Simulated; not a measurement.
# Sc2Si2O7: a ladder of calculations

Cell of run 1: a structure deposited in the COD.

```cif
data_Sc2Si2O7
_symmetry_space_group_name_H-M 'C2/m'
_symmetry_Int_Tables_number 12
_cell_length_a 6.5600
_cell_length_b 8.5800
_cell_length_c 4.7400
_cell_angle_alpha 90.000
_cell_angle_beta 103.130
_cell_angle_gamma 90.000
loop_
_atom_site_label
_atom_site_type_symbol
_atom_site_symmetry_multiplicity
_atom_site_Wyckoff_symbol
_atom_site_fract_x
_atom_site_fract_y
_atom_site_fract_z
Sc Sc 4 h 0.5000 0.8000 0.5000
Si Si 4 i 0.2220 0.0000 0.9360
O5 O 2 a 0.0000 0.0000 0.0000
O6 O 4 i 0.4030 0.0000 0.2330
O8 O 8 j 0.2500 0.1500 0.7310
```

One atom of each set is listed; the run and its k-mesh use a cell of 11 atoms with edges of 5.40, 5.40, 4.74 Å.

Relaxed positions (PBE, cell held):

Sc (0.5000, 0.8105, 0.5000)
Si (0.2233, 0.0000, 0.9062)
O5 (0.0000, 0.0000, 0.0000)
O6 (0.3947, 0.0000, 0.2196)
O8 (0.2345, 0.1575, 0.7111)

All runs are DFT with the program (plane waves and PAW, scalar-relativistic unless spin–orbit coupling is named, Γ-centred meshes, Fermi–Dirac smearing where given) in this cell.

Run 1: PBE, gradients read without the response of the cores, atoms as given; 420 eV, 5×5×5 k-points, smearing 0.02 eV.
Run 2: PBE, gradients read without the response of the cores, atoms relaxed; 420 eV, 5×5×5 k-points, smearing 0.02 eV.
Run 3: r2SCAN, gradients read without the response of the cores, at the relaxed atoms; 500 eV, 5×5×5 k-points, smearing 0.02 eV.

| run | Sc V_zz (η) | Si V_zz (η) | O5 V_zz (η) | O6 V_zz (η) | O8 V_zz (η) |
| --- | --- | --- | --- | --- | --- |
| 1 | 3.00 (0.39) | 1.49 (0.36) | 8.19 (0.12) | -5.79 (0.74) | 5.67 (0.39) |
| 2 | 3.90 (0.38) | 1.83 (0.35) | 10.08 (0.13) | 6.09 (0.83) | 5.25 (0.41) |
| 3 | ? | ? | ? | ? | ? |

V_zz in 10²¹ V/m².

Task: Estimate the row of run 3.

Result: Sc: 3.92 (0.38); Si: 1.82 (0.34); O5: 9.98 (0.14); O6: 6.11 (0.86); O8: 5.16 (0.40). It lies nearest to run 2, from whose tensors on these sites it differs by 0.18 at most (largest principal value of the difference, on O8). Taken one at a time, the positions of the atoms (as given or relaxed) move the tensors on these sites by up to 2.70 (largest principal value of the change, on O5), the functional (r2SCAN with its higher cutoff) by 0.18 (O8). On some sites the largest principal value moves to another axis from run to run, and the sign of V_zz can flip with it.

The database positions were far from equilibrium, so the relaxed structure may not be the compound's real one. In runs 1, 3 the atoms aren't at the calculated equilibrium (largest force 4.3, 0.39 eV/Å). The cell isn't the equilibrium one in runs 1, 3 (calculated pressure 2, -5 GPa, with larger principal stresses), and the entry's cell may itself be off. Run 1: The database positions are far from the calculated equilibrium, so these values describe the entry as written and may be far from the real compound's.

Time and hardware: 3 timed runs behind this (inputs of 11 atoms) took 5.8 to 26 s of wall time each, on one thread of AMD EPYC 9R45 (Zen 5). Launch command: `dft run input.yaml --threads 1 --pin off --max-ram 3072MiB --backend cpu --events-out ev --progress --plain --runs-dir out`. The hosts were shared with other jobs. The program was a development build.
